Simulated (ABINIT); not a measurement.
Runs of ABINIT 10.8.3 (patched build) on InP. It takes space group P6_3mc (No. 186, hexagonal). Conventional cell: a = 4.168 Å, b = 4.168 Å, c = 6.840 Å, α = 90.00°, β = 90.00°, γ = 120.00°. Around In (site symmetry 3m) lie 4 P at 2.55 to 2.56 Å. P (site symmetry 3m) is surrounded by 4 In at 2.55 to 2.56 Å. Measurements of this composition are mostly on another form, of space group No. 216.

| task | level | potentials or basis | k mesh | cutoff (eV) | fine-grid cutoff | mesh quality | gap on the mesh (eV) | pressure (GPa) |
| --- | --- | --- | --- | --- | --- | --- | --- | --- |
| band structure | PBE | JTH PAW PBE v2.0 | 7 × 7 × 4 | 599 | 1197.3 eV | not flagged | 0.64 | 1.7 |
| single point | PBE | JTH PAW PBE v2.0 | 4 × 4 × 2 | 599 | 1197.3 eV | coarse | (a) | 1.7 |
| single point | PBE | JTH PAW PBE v2.0 | 9 × 9 × 5 | 599 | 1197.3 eV | not flagged | 0.64 | 1.7 |
| single point | LDA | JTH PAW LDA v2.0 | 6 × 6 × 3 | 544 | 1088.46 eV | not flagged | 0.40 | - |
| band structure | SOGGA | JTH PAW PBE v2.0 | 7 × 7 × 4 | 599 | 1197.3 eV | not flagged | 0.59 | -1.6 |

Alike in all rows: no spin polarisation; cell as given; smearing fermi-dirac 0.05 eV.

Task: Estimate the missing entries.

Result: (a) 0.63.

Caveats: some runs use coarse meshes; spin-orbit coupling is left out, which moves the levels of the heavy elements; the PAW data sets were made with another functional, which shifts forces and pressure a little (some runs).

A k mesh can miss the band edges, and the runs leave out spin-orbit coupling on In.

Wall-clock times with 4 atoms in the input: LDA single point, 29 s; PBE single point (2 runs), 23 s to 1.7 min each; PBE band structure, 2.9 min; SOGGA band structure, 3.4 min. They ran on one thread of Arm Neoverse V1. Launch command: `abinit run.abi > log 2>&1`. This isn't a like-for-like benchmark. The hosts were shared, so the times are rough.
